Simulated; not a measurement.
**Si7Ge: densities and their differences**

For Si7Ge at its listed geometry, this session asks how the density differs from that of free atoms, which states sit where, where a hole goes, where an added electron goes, how the density follows a moved atom, how compression changes the bonding charge and how the functional moves the density.

Method: DFT PBE, scalar-relativistic, plane waves, PAW.

## Step 1: Starting point

Symmetry: P-43m, No. 215, cubic system. Conventional cell: a = 5.465 Å, b = 5.465 Å, c = 5.465 Å, α = 90.00°, β = 90.00°, γ = 90.00°. Si (site symmetry 3m) has 3 Si at 2.36 Å and 1 Ge at 2.39 Å as nearest neighbours. Around Si (site symmetry -42m) lie 4 Si at 2.36 Å. Ge (site symmetry -43m) has 4 Si at 2.39 Å as nearest neighbours.

Structure file:

```cif
data_structure
_symmetry_space_group_name_H-M 'P-43m'
_symmetry_Int_Tables_number 215
_cell_length_a 5.4654
_cell_length_b 5.4654
_cell_length_c 5.4654
_cell_angle_alpha 90.000
_cell_angle_beta 90.000
_cell_angle_gamma 90.000
_cell_volume 163.25
loop_
_atom_site_label
_atom_site_type_symbol
_atom_site_symmetry_multiplicity
_atom_site_Wyckoff_symbol
_atom_site_fract_x
_atom_site_fract_y
_atom_site_fract_z
_atom_site_occupancy
Si1 Si 4 e 0.25262 0.25262 0.25262 1
Si2 Si 3 c 0.00000 0.50000 0.50000 1
Ge1 Ge 1 a 0.00000 0.00000 0.00000 1
```

The structure comes from the Materials Project (structure only).

## Step 2: Self-consistent density

The input, input.yaml:

```yaml
crystal:
  lattice:
    - [5.46539507, 0.0, 0.0]
    - [0.0, 5.46539507, 0.0]
    - [0.0, 0.0, 5.46539507]
  atoms:
    - { symbol: Si, position: [0.25261521, 0.25261521, 0.25261521] }
    - { symbol: Si, position: [0.0, 0.5, 0.5] }
    - { symbol: Si, position: [0.5, 0.5, 0.0] }
    - { symbol: Si, position: [0.5, 0.0, 0.5] }
    - { symbol: Si, position: [0.74738479, 0.25261521, 0.74738479] }
    - { symbol: Si, position: [0.74738479, 0.74738479, 0.25261521] }
    - { symbol: Si, position: [0.25261521, 0.74738479, 0.74738479] }
    - { symbol: Ge, position: [0.0, 0.0, 0.0] }
basis:
  ecutwfc: 500
  fft_grid_basis: typed
kpoints:
  mp_grid: { grid: [6, 6, 6] }
hamiltonian:
  xc: pbe
scf:
  occupations: { method: gaussian, width: 0.05 }
output:
  forces: true
  stress: true
  eigenvalues: true
  bader: true
  write_density: true
  volumetric_format: npy
  elf: true
```

Started as:

```bash
dft run input.yaml --threads 2 --pin off --max-ram 4096MiB --backend cpu --events-out ev --progress --plain --runs-dir out
```

The program printed, shortened:

```text
Warning: RAYON_NUM_THREADS=2 ignored (pool sized by the plan → 2); use --threads N
[...]
Pseudopotentials: kind: paw
Pseudopotential: Si, paw, valence charge 4, recommended cutoff 420 eV (normal), Si.paw
Pseudopotential: Ge, paw, valence charge 14, recommended cutoff 420 eV (normal), Ge.paw
Functional definition: PBE
[...]
Crystal: 8 atoms, lattice volume = 163.254 Å³
Basis set: ecut = 500 eV, 4139 PW (Γ), exchange–correlation on 80×80×80 points (8 copies of the dense FFT grid, shifted against one another)
Bands: 29, of which v1, the nominal top of the filled ones, is band 21 counted from 1 (20 counted from 0)
Symmetry: 24 space group operations
Space group: P-43m (ITA 215), of the structure as read, at distance tolerance 5.5e-5 Å
[...]
  atom   6  Si    -0.02774401    -0.02774401     0.02774401
  atom   7  Si     0.02774401    -0.02774401    -0.02774401
  atom   8  Ge    -0.00000000    -0.00000000     0.00000000
[...]
--- Stress (GPa, compression-positive) ---
        1.724694       0.000000       0.000000
       -0.000000       1.724694      -0.000000
        0.000000      -0.000000       1.724694
  P = ⅓ Tr σ = 1.7247 GPa (17.247 kbar)
--- Band table (eV; the first three rows and the last of 20) ---
[... band rows left out ...]
[...]
--- Bader charges: 8 sites ---
  site symbol  charge [e]  shift [e]
     0     Si      0.0666     0.0016
     1     Si      0.0155     0.0019
     2     Si      0.0155     0.0019
     3     Si      0.0155     0.0019
     4     Si      0.0666     0.0016
     5     Si      0.0666     0.0016
     6     Si      0.0666     0.0016
     7     Ge     -0.3129     0.0004
  estimated error of the sums over rays = 5.8e-4 e
```

Run time: 98 s. Hardware: 2 threads of Intel Xeon Platinum 8259CL at 2.50GHz (Skylake/Cascade Lake), shared host; peak memory 0.51 GiB.

## Step 3: Density, ELF and deformation density

Density in a lattice plane of the grid's cell (edges 5.47 and 5.47 Å, at 0.000 of the third edge), which holds Si and Ge.

Values in e/Å³, 12 rows by 12 columns:
```
 8.09  1.98  0.42  0.17  0.08  0.04  0.03  0.04  0.08  0.17  0.42  1.98
 0.46  0.42  0.25  0.16  0.10  0.07  0.06  0.07  0.10  0.16  0.25  0.42
 0.17  0.17  0.16  0.16  0.16  0.17  0.16  0.17  0.16  0.16  0.16  0.17
 0.07  0.08  0.10  0.16  0.26  0.34  0.35  0.34  0.26  0.16  0.10  0.08
 0.03  0.04  0.07  0.17  0.34  0.36  0.24  0.36  0.34  0.17  0.07  0.04
 0.02  0.03  0.06  0.16  0.35  0.24  0.05  0.24  0.35  0.16  0.06  0.03
 0.03  0.04  0.07  0.17  0.34  0.36  0.24  0.36  0.34  0.17  0.07  0.04
 0.07  0.08  0.10  0.16  0.26  0.34  0.35  0.34  0.26  0.16  0.10  0.08
 0.17  0.17  0.16  0.16  0.16  0.17  0.16  0.17  0.16  0.16  0.16  0.17
 0.46  0.42  0.25  0.16  0.10  0.07  0.06  0.07  0.10  0.16  0.25  0.42
 8.09  1.98  0.42  0.17  0.08  0.04  0.03  0.04  0.08  0.17  0.42  1.98
55.44  8.09  0.46  0.17  0.07  0.03  0.02  0.03  0.07  0.17  0.46  8.09
```
Columns run along the first of these edges and rows up along the second, over one cell in 12 and 12 even steps from the bottom left corner. Atoms in the plane (fractional): Si at (0.50, 0.50), Ge at (0.00, 0.00).

ELF in the same plane.

Ten even steps from '0' (0.01) to '9' (0.79):
```
001456531000000013565410
123567642100000124676532
445677642211111224677654
556777544433233444577765
555665566666566666556655
233344678988788987644333
111234689998789998643211
000124689975457998642100
000013688753335788631000
000013578634643687531000
000013688753335788631000
000124689975457998642100
111234689998789998643211
233344678988788987644333
555665566666566666556655
556777544433233444577765
445677642211111224677654
123567642100000124676532
001456531000000013565410
100345531000000013554300
```
Columns run along the first of these edges and rows up along the second, over one cell in 24 and 20 even steps from the bottom left corner. Atoms in the plane (fractional): Si at (0.50, 0.50), Ge at (0.00, 0.00).

Both are smooth fields of the valence electrons: close to the nuclei they are not physical.

The highest ELF values outside the cores: 0.96 on the Si–Si line, 1.1 Å from Si; 0.92 on the Si–Ge line, 1.0 Å from Si.

The reference for the deformation density is the superposition of neutral spherical atoms (taken from a run stopped after its first cycle, not shown).

Deformation density: the crystal less neutral atoms. These are valence pseudo-densities (PAW): inside the atomic spheres they are not the true ones.

Deformation density in a lattice plane of the grid's cell (edges 5.47 and 5.47 Å, at 0.000 of the third edge), which holds Si and Ge.

Ten even steps from '0' (-68.36 × 10⁻³ e/Å³) to '9' (324.46 × 10⁻³ e/Å³):
```
420012111111111111121002
000122111111111111122100
111222111111111111122211
112222111111111111122221
111111111111111111111111
111111122221112222111111
111111122221112222111111
111111122210001222111111
111111111100100111111111
111111111001110011111111
111111111100100111111111
111111122210001222111111
111111122221112222111111
111111122221112222111111
111111111111111111111111
112222111111111111122221
111222111111111111122211
000122111111111111122100
420012111111111111121002
950011111111111111111005
```
Columns run along the first of these edges and rows up along the second, over one cell in 24 and 20 even steps from the bottom left corner. Atoms in the plane (fractional): Si at (0.50, 0.50), Ge at (0.00, 0.00).

**Where does charge go when the atoms form this crystal?**

Si–Si (2.36 Å): Δρ is +0.19 e/Å³ at the midpoint, where it peaks: covalent bond charge. Ge–Si (2.39 Å): Δρ is +0.17 e/Å³ at the midpoint, where it peaks: charge gathers in the bond, as in covalent bonding. Outside the cores the largest gain is 0.19 e/Å³, 1.1 Å from a Si nucleus, and the largest loss 0.08 e/Å³, at the edge of the Si core regions. In all about 0.28 e an atom is rearranged against the free atoms. Bader charges: Si +0.04 and Ge −0.31 e.

## Step 4: Densities by energy window

The windows are set from the levels of the base run, in eV from its Fermi level.

Edit input.yaml of step 2 so:

```diff
@@ -23,9 +23,27 @@
   occupations: { method: gaussian, width: 0.05 }
+  n_extra_bands: 8
 output:
   forces: true
-  stress: true
+  stress: false
   eigenvalues: true
-  bader: true
-  write_density: true
+  bader: false
+  write_density: false
   volumetric_format: npy
-  elf: true
+  band_densities:
+    - { e_range: [-0.8, -0.19] }
+    - { e_range: [0.18, 0.79] }
+    - { e_range: [-12.27, -8.24] }
+    - { e_range: [-8.24, -4.22] }
+    - { e_range: [-12.28, -0.17] }
+    - { e_range: [-24.36, -24.27] }
+  dos:
+    e_range: [-30, 8]
+    de: 0.02
+    method: { smearing: { sigma: 0.03, scheme: gaussian } }
+    projected: { site_lists: { Ge: [Ge], Si: [Si] } }
+checkpoint:
+  read: start.run
+  write: ck
+  compress: false
+  write_wavefunctions: false
+  write_every: 100000
```

Started as:

```bash
dft run input.yaml --threads 2 --pin off --max-ram 4096MiB --backend cpu --events-out ev --progress --plain --runs-dir out
```

The program printed, shortened:

```text
Warning: RAYON_NUM_THREADS=2 ignored (pool sized by the plan → 2); use --threads N
scf.n_extra_bands = 8 over 21 filled bands (N_el = 42.0): the run solves 29 bands
[...]
Pseudopotentials: kind: paw
Pseudopotential: Si, paw, valence charge 4, recommended cutoff 420 eV (normal), Si.paw
Pseudopotential: Ge, paw, valence charge 14, recommended cutoff 420 eV (normal), Ge.paw
Functional definition: PBE
[...]
Crystal: 8 atoms, lattice volume = 163.254 Å³
[...]
  e_range: [-0.8, -0.19]                        0.509259             2.3e-6           0
  e_range: [0.18, 0.79]                         0.351852             1.9e-4           0
  e_range: [-12.27, -8.24]                      7.842593             2.0e-6           0
  e_range: [-8.24, -4.22]                       8.018519             2.2e-6           0
  e_range: [-12.28, -0.17]                     32.000000             2.3e-6           0
  e_range: [-24.36, -24.27]                    10.000000             2.2e-6           0
```

Run time: 5.5 s. Hardware: 2 threads of Intel Xeon Platinum 8259CL at 2.50GHz (Skylake/Cascade Lake), shared host; peak memory 0.49 GiB.

```csv
window (eV from the valence-band maximum),what it holds,electrons a cell,main Löwdin character
−24.16 to −24.07 eV,a separate group of bands (semicore or deep states),10.00,Ge 3d (over 95 %)
−12.1 to 0.0 eV,the whole upper valence band,32.00,"Si 3p (60 %), Si 3s (25 %) and Ge 4p (10 %)"
−12.1 to −8.0 eV,the lower third of the upper valence band,7.84,"Si 3s (60 %), Si 3p (25 %) and Ge 4s (10 %)"
−8.0 to −4.0 eV,the middle third of the upper valence band,8.02,Si 3p (50 %) and Si 3s (35 %)
−0.6 to 0.0 eV,the top of the valence band,0.51,Si 3p (85 %) and Ge 4p (15 %)
+0.4 to +1.0 eV,the bottom of the conduction band,0.35,"Si 3p (60 %), Si 3s (25 %) and Ge 4s (10 %)"
```

Density of the top of the valence band, scaled to one electron a cell, in a lattice plane of the grid's cell (edges 5.47 and 5.47 Å, at 0.000 of the third edge), which holds Si and Ge.

Values in 10⁻³ per Å³, 12 rows by 12 columns:
```
 8.05 10.33 12.37  5.62  1.47  0.30  0.11  0.30  1.47  5.62 12.37 10.33
11.63 12.37  9.96  5.04  1.98  1.10  0.90  1.10  1.98  5.04  9.96 12.37
 5.52  5.62  5.04  4.07  4.24  4.48  4.26  4.48  4.24  4.07  5.04  5.62
 1.35  1.47  1.98  4.24  8.48 10.86 10.30 10.86  8.48  4.24  1.98  1.47
 0.20  0.30  1.10  4.48 10.86 11.33  6.78 11.33 10.86  4.48  1.10  0.30
 0.01  0.11  0.90  4.26 10.30  6.78  3.84  6.78 10.30  4.26  0.90  0.11
 0.20  0.30  1.10  4.48 10.86 11.33  6.78 11.33 10.86  4.48  1.10  0.30
 1.35  1.47  1.98  4.24  8.48 10.86 10.30 10.86  8.48  4.24  1.98  1.47
 5.52  5.62  5.04  4.07  4.24  4.48  4.26  4.48  4.24  4.07  5.04  5.62
11.63 12.37  9.96  5.04  1.98  1.10  0.90  1.10  1.98  5.04  9.96 12.37
 8.05 10.33 12.37  5.62  1.47  0.30  0.11  0.30  1.47  5.62 12.37 10.33
30.44  8.05 11.63  5.52  1.35  0.20  0.01  0.20  1.35  5.52 11.63  8.05
```
Columns run along the first of these edges and rows up along the second, over one cell in 12 and 12 even steps from the bottom left corner. Atoms in the plane (fractional): Si at (0.50, 0.50), Ge at (0.00, 0.00).

Projected on a minimal set of atomic orbitals (Löwdin), they are Si 3p (85 %) and Ge 4p (15 %). In space (atomic cells sized by Bader volumes) the density divides as Si about 85 % and Ge about 15 %. It peaks between bonded Si–Si atoms: bonding states. It peaks between bonded Ge–Si atoms: bonding states. 

## Step 5: Removing 0.5 electron a cell

A uniform background keeps the cell neutral, and the atoms stay fixed.

Edit input.yaml of step 2 so:

```diff
@@ -14,2 +14,3 @@
     - { symbol: Ge, position: [0.0, 0.0, 0.0] }
+total_charge: 0.5
 basis:
@@ -30,2 +31 @@
   volumetric_format: npy
-  elf: true
```

Started as:

```bash
dft run input.yaml --threads 2 --pin off --max-ram 4096MiB --backend cpu --events-out ev --progress --plain --runs-dir out
```

The program printed, shortened:

```text
Warning: RAYON_NUM_THREADS=2 ignored (pool sized by the plan → 2); use --threads N
[...]
Pseudopotentials: kind: paw
Pseudopotential: Si, paw, valence charge 4, recommended cutoff 420 eV (normal), Si.paw
Pseudopotential: Ge, paw, valence charge 14, recommended cutoff 420 eV (normal), Ge.paw
Functional definition: PBE
[...]
Crystal: 8 atoms, lattice volume = 163.254 Å³
[...]
  P = ⅓ Tr σ = 2.8209 GPa (28.209 kbar)
--- Band table (eV; the first three rows and the last of 20) ---
[... band rows left out ...]
[...]
--- Bader charges: 8 sites ---
  site symbol  charge [e]  shift [e]
     0     Si      0.1276     0.0015
     1     Si      0.0756     0.0018
     2     Si      0.0756     0.0018
     3     Si      0.0756     0.0018
     4     Si      0.1276     0.0015
     5     Si      0.1276     0.0015
     6     Si      0.1276     0.0015
     7     Ge     -0.2372     0.0004
  estimated error of the sums over rays = 5.7e-4 e
```

Run time: 92 s. Hardware: 2 threads of Intel Xeon Platinum 8259CL at 2.50GHz (Skylake/Cascade Lake), shared host; peak memory 0.49 GiB.

Change of density for each electron removed.

Density after less before, for each carrier, in a lattice plane of the grid's cell (edges 5.47 and 5.47 Å, at 0.000 of the third edge), which holds Si and Ge.

Ten even steps from ' ' (-21.09 × 10⁻³ per Å³) to '@' (-1.22 × 10⁻³ per Å³):
```
**##%%**++**##%%@@@@@@@@@@@@@@@@@@%%##**++**%%##
%%%%**++++**##%%%%@@@@@@@@@@@@@@%%%%##**++++**%%
**++++++++**##%%%%@@@@@@@@@@@@@@%%%%##**++++++++
++++++++**####%%%%%%%%%%%%%%%%%%%%%%####**++++++
################################################
%%%%%%%%%%%%####******************####%%%%%%%%%%
@@@@@@@@%%%%##****++++++**++++++****##%%%%@@@@@@
@@@@@@@@@@%%##**++++**######**++++**##%%@@@@@@@@
@@@@@@@@@@%%##**++**##%%@@%%##**++**##%%@@@@@@@@
@@@@@@@@@@%%##******%%@@@@@@%%******##%%@@@@@@@@
@@@@@@@@@@%%##**++**##%%@@%%##**++**##%%@@@@@@@@
@@@@@@@@@@%%##**++++**######**++++**##%%@@@@@@@@
@@@@@@@@%%%%##****++++++**++++++****##%%%%@@@@@@
%%%%%%%%%%%%####******************####%%%%%%%%%%
################################################
++++++++**####%%%%%%%%%%%%%%%%%%%%%%####**++++++
**++++++++**##%%%%@@@@@@@@@@@@@@%%%%##**++++++++
%%%%**++++**##%%%%@@@@@@@@@@@@@@%%%%##**++++**%%
**##%%**++**##%%@@@@@@@@@@@@@@@@@@%%##**++**%%##
  ==%%##++**##%%@@@@@@@@@@@@@@@@@@%%##**++##%%==
```
Columns run along the first of these edges and rows up along the second, over one cell in 24 and 20 even steps from the bottom left corner. Atoms in the plane (fractional): Si at (0.50, 0.50), Ge at (0.00, 0.00).

**On which atoms does the carrier sit?**

In space (atomic cells sized by Bader volumes, not orbital character) the change of density that the hole brings, screening included, divides as Si about 85 % and Ge about 15 %; this need not match the band edge's orbital character. Outside the cores it is densest 1.1 Å from a Si nucleus. There is almost no counter-flow of charge.

[end of part 1 of 2]
